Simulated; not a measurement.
Crystal: MgTe.

```xyz
2
Lattice="0.0000 2.9724 2.9724 2.9724 0.0000 2.9724 2.9724 2.9724 0.0000" Properties=species:S:1:pos:R:3 pbc="T T T"
Te    2.9724    2.9724    2.9724
Mg    0.0000    0.0000    0.0000
```

The cell comes from a database or a generator and needn't be the stable form of this composition.

```yaml
Program: an electronic-structure code
Task: relaxation of cell and atoms
Functional: HF
Potentials_or_basis: built-in PAW
Cutoff: "420 eV (not typed: the program's choice for these potentials)"
k_mesh: 4 × 4 × 4
Occupations: fermi-dirac, width 0.05 eV
Spin: no spin polarisation
```

At the start: volume 26.26 Å³/atom.

Where does the relaxation end?

It ends after 5 steps and the volume is 28.22 Å³/atom (+7.4 %); space group Fm-3m (No. 225, to 0.05 Å).

The path:
```csv
step,energy change (eV),largest force (eV/Å),volume (Å³)
1,0.0000,0.0000,52.52
2,-0.0339,0.0000,58.31
3,-0.0428,0.0000,56.64
4,-0.0430,0.0000,56.43
5,-0.0447,0.0000,56.43
```

Final structure:
```yaml
crystal:
  lattice:
    - [0.00000, 3.04443, 3.04443]
    - [3.04443, 0.00000, 3.04443]
    - [3.04443, 3.04443, 0.00000]
  atoms:
    - { symbol: Te, position: [0.50000, 0.50000, 0.50000] }
    - { symbol: Mg, position: [0.00000, 0.00000, 0.00000] }
```

Caveat: the k mesh is coarse (spacing up to 0.46 Å⁻¹), so the values aren't converged, least of all with exact exchange; the plane-wave basis is chosen anew once the cell has moved, so the energies of steps on either side of that aren't comparable; the PAW data sets come from PBE, with cores solved anew for the run's functional, which leaves a small shift of forces and pressure.

Cost: a run of the HF cell relaxation behind this (2 atoms in its input) took 36 s (wall time) on 2 threads of Arm Neoverse V2, with a peak memory of 0.7 GiB. Launch command: `dft run input.yaml --threads 2 --pin off --max-ram 5632MiB --backend cpu --events-out ev --progress --plain --runs-dir out`. The host was shared, and the program was a development build.
